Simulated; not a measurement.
## CdS: energy above lowest point against volume scale

All results are calculated. Free energy against uniform scaling of the volume at fixed shape and fractions; periodic cell, basis, potentials, k mesh and filling as listed.

The cell before it is scaled or strained (space group Pmmn, No. 59):
```
CELL_PARAMETERS angstrom
3.89840 0.00000 0.00000
0.00000 5.51150 0.00000
0.00000 0.00000 3.89810
ATOMIC_POSITIONS crystal
Cd 0.50000 0.50000 0.24303
Cd 0.00000 0.00000 0.75697
S 0.50000 0.00000 0.25516
S 0.00000 0.50000 0.74484
```

Settings of every row: functional LDA; dispersion none; potentials PAW; wave cutoff 500 eV; density cutoff 2000 eV; k mesh 6x4x6; k shift 0x0x0; occupations fermi dirac; smearing width 0.1 eV; spin none; SCF threshold exponent -10.

Limits: coarse k mesh, up to 40 meV an atom off; the cell comes from a prototype or a list of computed structures and needn't be the stable phase.

```
row  volume scale  V (Å³/atom)  energy above lowest point (meV/atom)
  1           0.9       18.845                                     0
  2         0.925       19.368                                   1.2
  3          0.95       19.892                                   9.8
  4         0.975       20.415                                  24.9
  5             1       20.939                                  45.5
  6         1.025       21.462                                  70.7
  7          1.05       21.986                                     ?
  8         1.075       22.509                                 132.3
  9           1.1       23.033                                 167.6
```

Question: what energy above lowest point should row 7 give?

Worked fit of energy above lowest point. Take u = (V_r/V)^(2/3) − 1 with V_r = 20.677 Å³ an atom, which is twice the finite (Eulerian) strain; such expansions in the strain, on which the Birch-Murnaghan equation of state is built, carry the rest volume and the bulk modulus. The shown rows have u = 0.0638, 0.04456, 0.02614, 0.00854, -0.00836, -0.02454, -0.05502, -0.06941. Least squares give energy above lowest point = 34.58 − 1220.4 × u + 10347 × u² + 4567 × u³ meV/atom; a parabola predicts inner rows, each left out in turn, worse (root mean square 0.32 against 0.043 meV/atom). The rows lie off it by 0.0, 0.1, 0.0, 0.0, 0.0, 0.0, 0.0, 0.0. Its lowest point lies at u = 0.0568, or V = 19.03 Å³ an atom, and the curvature there gives the bulk modulus at fixed shape and fractions, B = (4/9)(1 + u)² E″(u)/V = 93 GPa. Letting shape and atoms relax would as a rule lower it, by much in layered, chain or molecular crystals. The withheld row has u = -0.0401, so the fit gives 34.58 − 1220.4 × (-0.0401) + 10347 × (-0.0401)² + 4567 × (-0.0401)³ = 99.9 meV/atom.

The calculation gave 99.9 meV/atom. The fit meets it to the printed digit.

Time and hardware: 9 timed runs behind this (inputs of 4 atoms) needed 6.1 to 8.3 s of wall time each (median 7.2 s), on one thread of Arm Neoverse V1. The hosts were shared, and the program was a development build.
